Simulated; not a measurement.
A relaxation computed with an electronic-structure code, from input to last step.

```yaml
crystal:
  lattice:
    - [4.4031742003, -4.4031742003, 4.4031742003]
    - [-4.4031742003, 4.4031742003, 4.4031742003]
    - [-4.4031742003, -4.4031742003, -4.4031742003]
  atoms:
    - { symbol: Al, position: [0.2530074724, 0.7479454579, 0.00354185] }
    - { symbol: Al, position: [0.496219561, 0.7486016609, 0.7513972032] }
    - { symbol: Al, position: [0.7514073456, 0.7537080179, 0.5017689097] }
    - { symbol: Al, position: [-0.0074841374, -0.0054547258, 0.9990863455] }
    - { symbol: Al, position: [0.2531123844, 0.0028930791, 0.756462306] }
    - { symbol: Al, position: [0.0009297399, 0.7486959922, 0.2468207972] }
    - { symbol: Al, position: [0.7482080955, 0.2525424218, 0.0033475359] }
    - { symbol: Al, position: [0.4962007432, 0.0005937825, 0.4993394207] }
    - { symbol: Al, position: [0.7488392586, 0.0006815482, 0.2467497236] }
    - { symbol: Al, position: [0.0013260897, 0.2491556454, 0.7524531655] }
    - { symbol: Al, position: [0.5056924908, 0.5053040867, 0.004173762] }
    - { symbol: Al, position: [0.2529564213, 0.2527124423, 0.4987998476] }
    - { symbol: Al, position: [0.7490539432, 0.4959607013, 0.7515382627] }
    - { symbol: Al, position: [0.5057292797, 0.253295392, 0.2561875177] }
    - { symbol: Al, position: [0.0009945092, 0.4960197475, 0.4996467441] }
    - { symbol: Al, position: [0.2537162882, 0.5052689813, 0.2561290715] }
    - { symbol: "N", position: [0.2705834986, 0.0008791318, 0.0219440604] }
    - { symbol: "N", position: [0.5008539698, 0.0006262121, 0.7514272155] }
    - { symbol: "N", position: [0.735265374, 0.0007909279, 0.4834839724] }
    - { symbol: "N", position: [0.0033219003, 0.2706108337, 0.0193495638] }
    - { symbol: "N", position: [0.2634420183, 0.2585898245, 0.7493532573] }
    - { symbol: "N", position: [0.0009414743, 0.0006396449, 0.251340938] }
    - { symbol: "N", position: [0.7510232948, 0.5006140428, 0.0015091042] }
    - { symbol: "N", position: [0.5009676589, 0.2506898126, 0.5015111693] }
    - { symbol: "N", position: [0.7510982945, 0.2507728618, 0.2514677713] }
    - { symbol: "N", position: [0.0009906134, 0.5005161783, 0.7514845491] }
    - { symbol: "N", position: [0.5009580343, 0.7505774197, 0.0014026827] }
    - { symbol: "N", position: [0.250876101, 0.5006367704, 0.5013851126] }
    - { symbol: "N", position: [0.7426688204, 0.7398003979, 0.7537043157] }
    - { symbol: "N", position: [0.5010653952, 0.5007251538, 0.251553611] }
    - { symbol: "N", position: [0.0036201187, 0.7390379495, 0.4911925123] }
    - { symbol: "N", position: [0.2508351214, 0.7505024639, 0.2514368527] }
    - { symbol: F, position: [0.0028386791, 0.0031780669, 0.7517098944] }
  host:
    lattice:
      - [0.0, 2.2015871002, 2.2015871002]
      - [2.2015871002, 0.0, 2.2015871002]
      - [2.2015871002, 2.2015871002, 0.0]
    atoms:
      - { symbol: Al, position: [0.0, 0.0, 0.0] }
      - { symbol: "N", position: [0.75, 0.75, 0.75] }
total_charge: -1
basis:
  ecutwfc: 420
  xc_grid: 2
kpoints:
  mp_grid: { grid: [2, 2, 2], shift: [0.5, 0.5, 0.5] }
hamiltonian:
  xc: pbe
scf:
  occupations: { method: gaussian, width: 0.01 }
output:
  forces: true
  stress: false
  eigenvalues: true
  charged_corrections:
    defect_position: [0.0, 0.0, 0.75]
    epsilon: [[8.6591, 0.0, 0.0], [0.0, 8.6591, 0.0], [0.0, 0.0, 8.6591]]
  write_density: true
  write_potential: true
  elf: true
  volumetric_format: npy
relax:
  adjacent_minimum: "off"
  f_tol: 0.025
  max_steps: 45
```

```bash
dft run input.yaml --threads 4 --pin off --max-ram 10240MiB --backend cpu --events-out ev --progress --plain --runs-dir out
```

Computed with DFT PBE, scalar-relativistic, plane waves, PAW.

The cell holds a point defect: F interstitial, charge −1.

Of 4 frames 3 are shown, positions in Å and forces in eV/Å; the SCF threshold varies from step to step.

```xyz
33
Lattice="4.4032 -4.4032 4.4032 -4.4032 4.4032 4.4032 -4.4032 -4.4032 -4.4032" Properties=species:S:1:pos:R:3:forces:R:3 pbc="T T T" step=1 free_energy_over_end_meV_per_atom=5.28
Al   -2.1949    2.1637    4.3918   -0.1221   -0.1397    0.0484
Al   -4.4198   -2.1972    2.1726    0.2984   -0.2883    0.0733
Al   -2.2195   -2.1992    4.4179   -0.0616   -0.4774    0.3653
Al   -4.4081   -4.3902   -4.4561    0.2139   -0.0972    1.4077
Al   -2.2291   -4.4326   -2.2036   -0.0544    0.3424   -0.4977
Al   -4.3793    2.2058    2.2139   -0.1175   -0.4694   -0.3231
Al    2.1678   -2.1972    4.3917   -0.0829   -0.2341    0.2580
Al   -0.0164   -4.3809   -0.0112    0.1909    0.1188    0.1936
Al    2.2078   -4.3808    2.2138   -0.1335    0.1591   -0.0694
Al   -4.4044   -2.2219   -2.2103    0.2204   -0.1524   -0.1501
Al   -0.0167   -0.0201    4.4332    0.3781    0.3368   -0.1526
Al   -2.1952   -2.1974    0.0302   -0.1595   -0.2912   -0.0648
Al   -2.1947   -4.4236    2.1729   -0.1103    0.1652    0.0085
Al   -0.0165   -2.2395    2.2141    0.0366   -0.1722   -0.1136
Al   -4.3797   -0.0203   -0.0116   -0.0973    0.2815    0.2566
Al   -2.2354   -0.0202    2.2142   -0.1573    0.0984   -0.0521
N     1.0909   -1.2842    1.0987   -0.0169    1.0550   -0.1048
N    -1.1061   -5.5113   -1.1006    0.0861   -0.1731    0.0881
N     1.1052   -5.3629    1.1121   -0.2897   -0.4636   -0.2648
N    -1.2621    1.0917    1.1210    0.6725    0.1531   -0.5189
N    -3.2782   -3.3209   -1.0009   -0.5044    0.0113    0.7913
N    -1.1054   -1.1080   -1.0997   -0.0799    0.0203   -0.1746
N     1.0960   -1.1092    5.5045   -0.0786    0.0721    0.0078
N    -1.1062   -3.3103    1.1014   -0.1336   -0.0397    0.0675
N     1.0958   -3.3103    3.3042    0.0177   -0.0111    0.0636
N    -5.5084   -1.1094   -1.1007    0.0750   -0.0867   -0.0442
N    -1.1053    1.0929    5.5046    0.1790   -0.0213    0.0069
N    -3.3074   -1.1079    1.1014   -0.0035   -0.1769    0.0276
N    -3.3061   -3.3313    3.2089   -0.0344    0.5583   -0.7785
N    -1.1061   -1.1091    3.3034   -0.0628   -0.0394    0.0565
N    -5.4010    1.0754    1.1072    0.3093    0.2247   -0.0275
N    -3.3072    1.0930    3.3019   -0.0395   -0.0567   -0.0001
F    -3.3114   -3.3084   -3.2834   -0.3383   -0.2068   -0.3839
33
Lattice="4.4032 -4.4032 4.4032 -4.4032 4.4032 4.4032 -4.4032 -4.4032 -4.4032" Properties=species:S:1:pos:R:3:forces:R:3 pbc="T T T" step=2 free_energy_over_end_meV_per_atom=1.54
Al   -2.2037    2.1705    4.4005    0.0292   -0.1258   -0.0058
Al   -4.4226   -2.1968    2.1673    0.2005   -0.2101    0.1364
Al   -2.2205   -2.2195    4.4133   -0.0693   -0.2014    0.1631
Al   -4.4032   -4.3967   -4.4425    0.1160    0.0017    0.9443
Al   -2.2225   -4.4050   -2.1981   -0.0328    0.0686   -0.3007
Al   -4.3787    2.1960    2.2118   -0.0760   -0.1727   -0.1871
Al    2.1668   -2.2028    4.3976   -0.0104   -0.0904    0.0908
Al   -0.0133   -4.3810   -0.0057    0.1086   -0.0380    0.0881
Al    2.1944   -4.3873    2.2022    0.0180    0.1170    0.0182
Al   -4.4004   -2.2289   -2.2072    0.1008   -0.0222   -0.0916
Al   -0.0199   -0.0232    4.4380    0.2130    0.2006   -0.1160
Al   -2.1955   -2.2029    0.0319   -0.1183   -0.1154   -0.0311
Al   -2.1970   -4.4229    2.1743   -0.0885    0.0967    0.0270
Al   -0.0074   -2.2319    2.2056   -0.0415   -0.1224    0.0356
Al   -4.3776   -0.0169   -0.0076   -0.0476    0.1029    0.0970
Al   -2.2292   -0.0118    2.2052   -0.1193   -0.0457    0.0492
N     1.1007   -1.2446    1.1070   -0.1097    0.4061   -0.1794
N    -1.1071   -5.5111   -1.0974    0.0280   -0.0353    0.0062
N     1.0986   -5.3878    1.1000   -0.1544   -0.1326   -0.0610
N    -1.2396    1.0930    1.1076    0.2385    0.0370   -0.2680
N    -3.2948   -3.3195   -0.9763   -0.2428    0.0295    0.2388
N    -1.1077   -1.1078   -1.1049   -0.0631   -0.0910   -0.0736
N     1.0936   -1.1111    5.5079   -0.0065   -0.0052   -0.0094
N    -1.1059   -3.3108    1.1062    0.0106    0.0072   -0.0169
N     1.0956   -3.3102    3.3020    0.0013   -0.0215    0.0079
N    -5.5061   -1.1125   -1.0987    0.0121   -0.0195   -0.0425
N    -1.1089    1.0916    5.5043    0.0232   -0.0015   -0.0029
N    -3.3043   -1.1103    1.1017   -0.0196   -0.0168    0.0058
N    -3.3167   -3.3264    3.1908    0.0967    0.3359   -0.3889
N    -1.1104   -1.1139    3.3027    0.0106    0.0082    0.0240
N    -5.3913    1.0822    1.1023    0.0363    0.1241    0.0374
N    -3.3047    1.0905    3.3043   -0.0471    0.0319    0.0066
F    -3.3181   -3.3123   -3.2886    0.0037   -0.1001   -0.2016
33
Lattice="4.4032 -4.4032 4.4032 -4.4032 4.4032 4.4032 -4.4032 -4.4032 -4.4032" Properties=species:S:1:pos:R:3:forces:R:3 pbc="T T T" step=4 free_energy_over_end_meV_per_atom=0.00
Al   -2.2034    2.1644    4.3993   -0.0040   -0.0016    0.0021
Al   -4.4140   -2.2075    2.1756    0.0009   -0.0002   -0.0031
Al   -2.2194   -2.2231    4.4150    0.0048    0.0035    0.0006
Al   -4.3987   -4.4023   -4.3908   -0.0004   -0.0016   -0.0081
Al   -2.2195   -4.4025   -2.2127    0.0065   -0.0009    0.0126
Al   -4.3829    2.1956    2.2066    0.0015   -0.0031   -0.0025
Al    2.1681   -2.2073    4.3996   -0.0019   -0.0017   -0.0002
Al   -0.0109   -4.3862   -0.0036    0.0006    0.0023   -0.0001
Al    2.1995   -4.3865    2.2066   -0.0030    0.0043   -0.0019
Al   -4.3979   -2.2235   -2.2127   -0.0131    0.0122    0.0156
Al   -0.0107   -0.0145    4.4310   -0.0014    0.0007    0.0026
Al   -2.2036   -2.2076    0.0277   -0.0008    0.0011    0.0034
Al   -2.2038   -4.4179    2.1756    0.0021    0.0012   -0.0035
Al   -0.0108   -2.2388    2.2068    0.0013    0.0007   -0.0039
Al   -4.3825   -0.0148   -0.0038    0.0005    0.0015    0.0000
Al   -2.2352   -0.0146    2.2067   -0.0003    0.0011   -0.0010
N     1.0943   -1.2315    1.1012   -0.0006    0.0073    0.0001
N    -1.1085   -5.5129   -1.1011    0.0025   -0.0043    0.0007
N     1.0944   -5.3935    1.1013    0.0009   -0.0099   -0.0001
N    -1.2280    1.0903    1.1013    0.0098    0.0015    0.0010
N    -3.3087   -3.3128   -0.9791   -0.0003   -0.0011   -0.0108
N    -1.1064   -1.1100   -1.0994    0.0006   -0.0016    0.0049
N     1.0943   -1.1111    5.5050   -0.0002    0.0015   -0.0013
N    -1.1072   -3.3125    1.1018   -0.0025   -0.0018   -0.0004
N     1.0944   -3.3124    3.3030    0.0010   -0.0024    0.0026
N    -5.5091   -1.1123   -1.1013    0.0004    0.0009   -0.0006
N    -1.1073    1.0907    5.5048    0.0037   -0.0015    0.0004
N    -3.3087   -1.1110    1.1016   -0.0012   -0.0029    0.0007
N    -3.3086   -3.3125    3.1832   -0.0050   -0.0020    0.0080
N    -1.1082   -1.1119    3.3041    0.0009    0.0003    0.0000
N    -5.3902    1.0902    1.1012   -0.0068    0.0034    0.0003
N    -3.3088    1.0907    3.3030   -0.0014   -0.0005    0.0008
F    -3.3093   -3.3122   -3.3002    0.0047   -0.0065   -0.0190
```

The run took 15 s on 4 threads of Oxide Virtual Turin-like Processor (Zen 5), with other jobs on the host, peak memory 0.98 GiB.